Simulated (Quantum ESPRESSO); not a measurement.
# CuPd (Skaergaardite) (Pm-3m) in Quantum ESPRESSO: further runs

The runs below take CuPd (Skaergaardite) through band structure, single point, equation of state, with PBEsol, LDA.

Everything below comes from runs of Quantum ESPRESSO 7.5. Logs are shortened: lines on timing, memory, paths and dates and some standing lists are left out, and cuts for length are marked.

### 1 The crystal as given

Symmetry: Pm-3m, No. 221, cubic system. Conventional cell: a = 2.988 Å, b = 2.988 Å, c = 2.988 Å, α = 90.00°, β = 90.00°, γ = 90.00°. Pd (site symmetry m-3m) has 8 Cu at 2.59 Å as nearest neighbours. Cu (site symmetry m-3m) is surrounded by 8 Pd at 2.59 Å.

### 2 Band structure, PBEsol

The input, pw.in:

```
&CONTROL
  calculation = 'scf'
  prefix = 'pwscf'
  outdir = './tmp'
  pseudo_dir = './pseudo'
  tprnfor = .true.
  tstress = .true.
  disk_io = 'low'
/
&SYSTEM
  ibrav = 0
  nat = 2
  ntyp = 2
  ecutwfc = 56
  ecutrho = 448
  nbnd = 25
  occupations = 'smearing'
  smearing = 'fd'
  degauss = 0.00367493
/
&ELECTRONS
  conv_thr = 4d-10
  electron_maxstep = 120
  mixing_beta = 0.5
/
ATOMIC_SPECIES
Pd   106.4200 pd_pbesol_v1.4.uspp.F.UPF
Cu    63.5460 cu_pbesol_v1.2.uspp.F.UPF
CELL_PARAMETERS angstrom
   2.9880000000    0.0000000000    0.0000000000
   0.0000000000    2.9880000000    0.0000000000
   0.0000000000    0.0000000000    2.9880000000
ATOMIC_POSITIONS crystal
Pd     0.5000000000    0.5000000000    0.5000000000
Cu     0.0000000000    0.0000000000    0.0000000000
K_POINTS automatic
9 9 9 0 0 0
```

The input, bands.in:

```
&CONTROL
  calculation = 'bands'
  prefix = 'pwscf'
  outdir = './tmp'
  pseudo_dir = './pseudo'
  disk_io = 'low'
  verbosity = 'high'
/
&SYSTEM
  ibrav = 0
  nat = 2
  ntyp = 2
  ecutwfc = 56
  ecutrho = 448
  nbnd = 25
  occupations = 'smearing'
  smearing = 'fd'
  degauss = 0.00367493
/
&ELECTRONS
  conv_thr = 1d-08
  electron_maxstep = 120
  mixing_beta = 0.5
  diago_full_acc = .true.
  startingwfc = 'random'
/
ATOMIC_SPECIES
Pd   106.4200 pd_pbesol_v1.4.uspp.F.UPF
Cu    63.5460 cu_pbesol_v1.2.uspp.F.UPF
CELL_PARAMETERS angstrom
   2.9880000000    0.0000000000    0.0000000000
   0.0000000000    2.9880000000    0.0000000000
   0.0000000000    0.0000000000    2.9880000000
ATOMIC_POSITIONS crystal
Pd     0.5000000000    0.5000000000    0.5000000000
Cu     0.0000000000    0.0000000000    0.0000000000
K_POINTS crystal
60
 0.0000000000  0.0000000000  0.0000000000 1
 0.0000000000  0.0714285714  0.0000000000 1
 0.0000000000  0.1428571429  0.0000000000 1
 0.0000000000  0.2142857143  0.0000000000 1
 0.0000000000  0.2857142857  0.0000000000 1
 0.0000000000  0.3571428571  0.0000000000 1
 0.0000000000  0.4285714286  0.0000000000 1
 0.0000000000  0.5000000000  0.0000000000 1
 0.0714285714  0.5000000000  0.0000000000 1
 0.1428571429  0.5000000000  0.0000000000 1
 0.2142857143  0.5000000000  0.0000000000 1
 0.2857142857  0.5000000000  0.0000000000 1
 0.3571428571  0.5000000000  0.0000000000 1
 0.4285714286  0.5000000000  0.0000000000 1
 0.5000000000  0.5000000000  0.0000000000 1
 0.4545454545  0.4545454545  0.0000000000 1
 0.4090909091  0.4090909091  0.0000000000 1
 0.3636363636  0.3636363636  0.0000000000 1
 0.3181818182  0.3181818182  0.0000000000 1
 0.2727272727  0.2727272727  0.0000000000 1
 0.2272727273  0.2272727273  0.0000000000 1
 0.1818181818  0.1818181818  0.0000000000 1
 0.1363636364  0.1363636364  0.0000000000 1
 0.0909090909  0.0909090909  0.0000000000 1
 0.0454545455  0.0454545455  0.0000000000 1
 0.0000000000  0.0000000000  0.0000000000 1
 0.0357142857  0.0357142857  0.0357142857 1
 0.0714285714  0.0714285714  0.0714285714 1
 0.1071428571  0.1071428571  0.1071428571 1
 0.1428571429  0.1428571429  0.1428571429 1
 0.1785714286  0.1785714286  0.1785714286 1
 0.2142857143  0.2142857143  0.2142857143 1
 0.2500000000  0.2500000000  0.2500000000 1
 0.2857142857  0.2857142857  0.2857142857 1
 0.3214285714  0.3214285714  0.3214285714 1
 0.3571428571  0.3571428571  0.3571428571 1
 0.3928571429  0.3928571429  0.3928571429 1
 0.4285714286  0.4285714286  0.4285714286 1
 0.4642857143  0.4642857143  0.4642857143 1
 0.5000000000  0.5000000000  0.5000000000 1
 0.4545454545  0.5000000000  0.4545454545 1
 0.4090909091  0.5000000000  0.4090909091 1
 0.3636363636  0.5000000000  0.3636363636 1
 0.3181818182  0.5000000000  0.3181818182 1
 0.2727272727  0.5000000000  0.2727272727 1
 0.2272727273  0.5000000000  0.2272727273 1
 0.1818181818  0.5000000000  0.1818181818 1
 0.1363636364  0.5000000000  0.1363636364 1
 0.0909090909  0.5000000000  0.0909090909 1
 0.0454545455  0.5000000000  0.0454545455 1
 0.0000000000  0.5000000000  0.0000000000 1
 0.5000000000  0.5000000000  0.0000000000 1
 0.5000000000  0.5000000000  0.0625000000 1
 0.5000000000  0.5000000000  0.1250000000 1
 0.5000000000  0.5000000000  0.1875000000 1
 0.5000000000  0.5000000000  0.2500000000 1
 0.5000000000  0.5000000000  0.3125000000 1
 0.5000000000  0.5000000000  0.3750000000 1
 0.5000000000  0.5000000000  0.4375000000 1
 0.5000000000  0.5000000000  0.5000000000 1
```

Potentials or basis: GBRV 1.5 PBEsol.

Started as:

```sh
OMP_NUM_THREADS=1 mpirun -n 2 pw.x -nk 2 -in pw.in > pw.out
OMP_NUM_THREADS=1 mpirun -n 2 pw.x -nk 2 -in bands.in > bands.out
```

pw.out:

```text
This program is part of the open-source Quantum ESPRESSO suite
     for quantum simulation of materials; please cite
[... 6 lines left out ...]
     using ibrav=0 with symmetry is DISCOURAGED, use correct ibrav instead

     K-points division:     npool     =       2
     Subspace diagonalization in iterative solution of the eigenvalue problem:
     a serial algorithm will be used

     G-vector sticks info
     --------------------
     sticks:   dense  smooth     PW     G-vecs:    dense   smooth      PW
     Sum        1129     569    177                28671    10131    1791

     Using Slab Decomposition

     bravais-lattice index     =            0
     lattice parameter (alat)  =       5.6465  a.u.
     unit-cell volume          =     180.0273 (a.u.)^3
     number of atoms/cell      =            2
     number of atomic types    =            2
     number of electrons       =        35.00
     number of Kohn-Sham states=           25
     kinetic-energy cutoff     =      56.0000  Ry
     charge density cutoff     =     448.0000  Ry
     scf convergence threshold =      4.0E-10
     mixing beta               =       0.5000
     number of iterations used =            8  plain     mixing
     Exchange-correlation= SLA  PW   PSX  PSC
                           (   1   4  10   8   0   0   0)

     celldm(1)=   5.646502  celldm(2)=   0.000000  celldm(3)=   0.000000
     celldm(4)=   0.000000  celldm(5)=   0.000000  celldm(6)=   0.000000

     crystal axes: (cart. coord. in units of alat)
               a(1) = (   1.000000   0.000000   0.000000 )
               a(2) = (   0.000000   1.000000   0.000000 )
               a(3) = (   0.000000   0.000000   1.000000 )

     reciprocal axes: (cart. coord. in units 2 pi/alat)
               b(1) = (  1.000000  0.000000  0.000000 )
               b(2) = (  0.000000  1.000000  0.000000 )
               b(3) = (  0.000000  0.000000  1.000000 )

     PseudoPot. # 1 for Pd read from file:
     pd_pbesol_v1.4.uspp.F.UPF
     Pseudo is Ultrasoft + core correction, Zval = 16.0
     Generated by new atomic code, or converted to UPF format
     Using radial grid of  887 points,  6 beta functions with:
                l(1) =   0
                l(2) =   0
                l(3) =   1
                l(4) =   1
                l(5) =   2
                l(6) =   2
     Q(r) pseudized with  8 coefficients,  rinner =    1.130   1.130   1.130
                                                       1.130   1.130

     PseudoPot. # 2 for Cu read from file:
     cu_pbesol_v1.2.uspp.F.UPF
     Pseudo is Ultrasoft + core correction, Zval = 19.0
     Generated by new atomic code, or converted to UPF format
     Using radial grid of  867 points,  6 beta functions with:
                l(1) =   0
                l(2) =   0
                l(3) =   1
                l(4) =   1
                l(5) =   2
                l(6) =   2
     Q(r) pseudized with  8 coefficients,  rinner =    1.150   1.150   1.150
                                                       1.150   1.150

     atomic species   valence    mass     pseudopotential
     Pd               16.00   106.42000     Pd( 1.00)
     Cu               19.00    63.54600     Cu( 1.00)

     48 Sym. Ops., with inversion, found

   Cartesian axes

     site n.     atom                  positions (alat units)
         1        Pd     tau(   1) = (   0.5000000   0.5000000   0.5000000  )
         2        Cu     tau(   2) = (   0.0000000   0.0000000   0.0000000  )

     number of k points=    35  Fermi-Dirac smearing, width (Ry)=  0.0037
                       cart. coord. in units 2pi/alat
        k(    1) = (   0.0000000   0.0000000   0.0000000), wk =   0.0027435
        k(    2) = (   0.0000000   0.0000000   0.1111111), wk =   0.0164609
        k(    3) = (   0.0000000   0.0000000   0.2222222), wk =   0.0164609
        k(    4) = (   0.0000000   0.0000000   0.3333333), wk =   0.0164609
        k(    5) = (   0.0000000   0.0000000   0.4444444), wk =   0.0164609
        k(    6) = (   0.0000000   0.1111111   0.1111111), wk =   0.0329218
[... 27 lines left out ...]
        k(   34) = (   0.3333333   0.4444444   0.4444444), wk =   0.0658436
        k(   35) = (   0.4444444   0.4444444   0.4444444), wk =   0.0219479

     Dense  grid:    28671 G-vectors     FFT dimensions: (  40,  40,  40)

     Smooth grid:    10131 G-vectors     FFT dimensions: (  27,  27,  27)

     Initial potential from superposition of free atoms

     starting charge      33.5000, renormalised to      35.0000

     negative rho (up, down):  7.455E-02 0.000E+00
     Starting wfcs are   25 randomized atomic wfcs

     Self-consistent Calculation

     iteration #  1     ecut=    56.00 Ry     beta= 0.50
     Davidson diagonalization with overlap
     ethr =  1.00E-02,  avg # of iterations =  4.5

     negative rho (up, down):  7.319E-02 0.000E+00

     total energy              =    -600.32013559 Ry
     estimated scf accuracy    <       4.59733400 Ry

     iteration #  2     ecut=    56.00 Ry     beta= 0.50
     Davidson diagonalization with overlap
     ethr =  1.00E-02,  avg # of iterations =  2.0

     negative rho (up, down):  7.455E-02 0.000E+00

     total energy              =    -601.78658795 Ry
     estimated scf accuracy    <       2.34656697 Ry

     iteration #  3     ecut=    56.00 Ry     beta= 0.50
     Davidson diagonalization with overlap
     ethr =  6.70E-03,  avg # of iterations =  2.0

     negative rho (up, down):  7.448E-02 0.000E+00

     total energy              =    -602.11786561 Ry
     estimated scf accuracy    <       0.33488144 Ry

     iteration #  4     ecut=    56.00 Ry     beta= 0.50
     Davidson diagonalization with overlap
     ethr =  9.57E-04,  avg # of iterations =  1.7

     negative rho (up, down):  7.462E-02 0.000E+00

     total energy              =    -602.16612834 Ry
     estimated scf accuracy    <       0.03153010 Ry

     iteration #  5     ecut=    56.00 Ry     beta= 0.50
     Davidson diagonalization with overlap
     ethr =  9.01E-05,  avg # of iterations =  2.2

     negative rho (up, down):  7.476E-02 0.000E+00

     total energy              =    -602.16987729 Ry
     estimated scf accuracy    <       0.00084115 Ry
[... 19 lines left out ...]
     iteration #  8     ecut=    56.00 Ry     beta= 0.50
     Davidson diagonalization with overlap
     ethr =  2.36E-08,  avg # of iterations =  1.9

     negative rho (up, down):  7.480E-02 0.000E+00

     total energy              =    -602.16994898 Ry
     estimated scf accuracy    <       0.00000037 Ry

     iteration #  9     ecut=    56.00 Ry     beta= 0.50
     Davidson diagonalization with overlap
     ethr =  1.05E-09,  avg # of iterations =  2.2

     negative rho (up, down):  7.480E-02 0.000E+00

     total energy              =    -602.16994906 Ry
     estimated scf accuracy    <          2.6E-09 Ry

     iteration # 10     ecut=    56.00 Ry     beta= 0.50
     Davidson diagonalization with overlap
     ethr =  7.53E-12,  avg # of iterations =  4.1

     negative rho (up, down):  7.480E-02 0.000E+00

     total energy              =    -602.16994906 Ry
     estimated scf accuracy    <          3.6E-09 Ry

     iteration # 11     ecut=    56.00 Ry     beta= 0.50
     Davidson diagonalization with overlap
     ethr =  7.53E-12,  avg # of iterations =  1.1

     negative rho (up, down):  7.480E-02 0.000E+00

     End of self-consistent calculation

          k = 0.0000 0.0000 0.0000 (  1309 PWs)   bands (ev):

   -94.4709 -52.0162 -52.0162 -52.0162 -32.5812 -32.5812 -32.5812   9.0360
    12.3660  12.3660  14.4686  14.4686  14.4686  15.7966  15.7966  16.7742
    16.7742  16.7742  25.8191  25.8191  25.8191  32.9084  32.9084  33.7827
    39.4337

          k = 0.0000 0.0000 0.1111 (  1281 PWs)   bands (ev):

   -94.4709 -52.0171 -52.0161 -52.0161 -32.5920 -32.5804 -32.5804   9.2736
    12.4603  12.4836  14.4668  14.4668  14.5310  15.6995  15.8354  16.5590
    16.5590  16.7058  24.4662  26.3023  26.3023  32.7735  33.2363  35.1473
    38.9005

          k = 0.0000 0.0000 0.2222 (  1285 PWs)   bands (ev):

   -94.4707 -52.0195 -52.0159 -52.0159 -32.6195 -32.5784 -32.5784   9.9557
    12.7317  12.7770  14.4765  14.4765  14.7101  15.4199  15.9414  16.0532
    16.0532  16.5113  22.0158  27.6035  27.6035  32.4207  33.2558  38.0388
    38.6214

          k = 0.0000 0.0000 0.3333 (  1278 PWs)   bands (ev):

   -94.4706 -52.0223 -52.0156 -52.0156 -32.6506 -32.5761 -32.5761  10.9744
    13.0532  13.1402  14.5365  14.5365  14.9787  15.0003  15.4977  15.4977
    16.0913  16.2250  19.7286  29.4559  29.4559  32.0110  33.3209  36.5559
    36.5559

          k = 0.0000 0.0000 0.4444 (  1258 PWs)   bands (ev):

   -94.4705 -52.0241 -52.0154 -52.0154 -32.6708 -32.5747 -32.5747  12.0526
    12.9941  13.5734  14.5588  14.6838  14.6838  15.0563  15.0563  15.2611
    15.9311  16.2520  18.2092  31.6568  31.6568  31.7445  33.5657  34.0857
    34.0857

          k = 0.0000 0.1111 0.1111 (  1285 PWs)   bands (ev):

   -94.4708 -52.0171 -52.0170 -52.0160 -32.5916 -32.5908 -32.5796   9.5053
    12.5548  12.5967  14.3505  14.4538  14.7060  15.6917  15.8079  16.2322
    16.3472  16.7878  24.7351  25.0507  26.7450  32.8618  34.2591  35.6896
    38.0364

          k = 0.0000 0.1111 0.2222 (  1284 PWs)   bands (ev):

   -94.4707 -52.0195 -52.0168 -52.0158 -32.6185 -32.5891 -32.5776  10.1659
    12.7911  12.9052  14.2702  14.4353  14.9668  15.4916  15.6985  15.8639
    15.9106  16.7049  22.3537  26.0463  27.9578  32.5997  34.7027  36.2927
    38.2445
[... 164 lines left out ...]
   -94.4699 -52.0234 -52.0233 -52.0183 -32.6575 -32.6574 -32.6040  12.1954
    13.2610  13.3489  13.3790  14.9803  14.9814  15.6603  15.7215  16.0588
    16.6023  19.8297  20.7209  23.6548  24.6961  28.6921  31.0002  31.0936
    33.9276

          k = 0.3333 0.3333 0.3333 (  1271 PWs)   bands (ev):

   -94.4700 -52.0214 -52.0214 -52.0214 -32.6377 -32.6370 -32.6370  12.6457
    13.3237  13.3237  13.8849  14.1461  14.1461  15.7364  15.7364  16.2078
    16.2078  18.7257  23.7706  23.7706  24.5205  29.3025  29.7918  29.7918
    35.3039

          k = 0.3333 0.3333 0.4444 (  1279 PWs)   bands (ev):

   -94.4699 -52.0232 -52.0213 -52.0212 -32.6567 -32.6355 -32.6354  12.6078
    13.1870  13.3039  14.0654  14.0720  14.4748  15.6802  15.7171  16.1752
    16.4880  20.0095  21.7361  24.8372  25.6251  27.6550  27.7564  30.6523
    33.4079

          k = 0.3333 0.4444 0.4444 (  1289 PWs)   bands (ev):

   -94.4698 -52.0231 -52.0231 -52.0210 -32.6549 -32.6548 -32.6338  12.6250
    13.1589  13.1692  13.8949  14.4755  14.5053  15.6838  15.6841  16.3414
    16.6107  21.3152  22.5305  23.6553  25.0242  26.9216  28.7440  28.9562
    31.3021

          k = 0.4444 0.4444 0.4444 (  1283 PWs)   bands (ev):

   -94.4697 -52.0229 -52.0229 -52.0229 -32.6532 -32.6532 -32.6532  12.9026
    13.0339  13.0339  14.2740  14.2740  14.2839  15.6789  15.6789  16.6217
    16.6217  22.7326  23.6975  24.4258  24.4258  26.8673  26.8673  27.2163
    29.1592

     the Fermi energy is    16.8843 ev

!    total energy              =    -602.16994906 Ry
     estimated scf accuracy    <          1.5E-11 Ry
     smearing contrib. (-TS)   =      -0.00105136 Ry
     internal energy E=F+TS    =    -602.16889769 Ry

     The total energy is F=E-TS. E is the sum of the following terms:
     one-electron contribution =    -323.22163935 Ry
     hartree contribution      =     187.00435684 Ry
     xc contribution           =     -69.56642852 Ry
     ewald contribution        =    -396.38518666 Ry

     convergence has been achieved in  11 iterations

     negative rho (up, down):  7.480E-02 0.000E+00

     Forces acting on atoms (cartesian axes, Ry/au):

     atom    1 type  1   force =     0.00000000    0.00000000    0.00000000
     atom    2 type  2   force =     0.00000000    0.00000000    0.00000000

     Total force =     0.000000     Total SCF correction =     0.000000

     Computing stress (Cartesian axis) and pressure

     negative rho (up, down):  7.480E-02 0.000E+00
          total   stress  (Ry/bohr**3)                   (kbar)     P=      -42.67
  -0.00029005   0.00000000   0.00000000          -42.67        0.00        0.00
   0.00000000  -0.00029005   0.00000000            0.00      -42.67        0.00
   0.00000000   0.00000000  -0.00029005            0.00        0.00      -42.67

=------------------------------------------------------------------------------=
   JOB DONE.
=------------------------------------------------------------------------------=
```

It took 24 s on 2 MPI ranks of Arm Neoverse V2, shared host; peak memory 0.2 GiB.

What came out:

```yaml
Free_energy: -8192.9395 eV
Pressure: -4.3 GPa
Band_gap_on_the_k_mesh: none (metal or under the smearing width)
```

Levels at the corners of the path, in eV from the Fermi level:
| point | band 13 | band 14 | band 15 | band 16 | band 17 | band 18 | band 19 | band 20 | band 21 | band 22 |
| --- | --- | --- | --- | --- | --- | --- | --- | --- | --- | --- |
| Γ | -2.42 | -1.09 | -1.09 | -0.11 | -0.11 | -0.11 | 8.93 | 8.93 | 8.93 | 16.02 |
| X | -2.14 | -1.93 | -1.93 | -1.56 | -1.02 | -0.60 | 1.10 | 14.82 | 15.85 | 15.85 |
| M | -1.23 | -1.00 | -0.25 | 0.05 | 0.05 | 0.79 | 0.79 | 6.75 | 6.87 | 15.60 |
| Γ | -2.42 | -1.09 | -1.09 | -0.11 | -0.11 | -0.11 | 8.93 | 8.93 | 8.93 | 16.02 |
| R | -2.61 | -1.21 | -1.21 | -0.19 | -0.19 | 6.39 | 7.94 | 7.94 | 7.94 | 9.30 |
| X | -2.14 | -1.93 | -1.93 | -1.56 | -1.02 | -0.60 | 1.10 | 14.82 | 15.85 | 15.85 |
| M | -1.23 | -1.00 | -0.25 | 0.05 | 0.05 | 0.79 | 0.79 | 6.75 | 6.87 | 15.60 |
| R | -2.61 | -1.21 | -1.21 | -0.19 | -0.19 | 6.39 | 7.94 | 7.94 | 7.94 | 9.30 |

(Continued in part 2 of 2.)
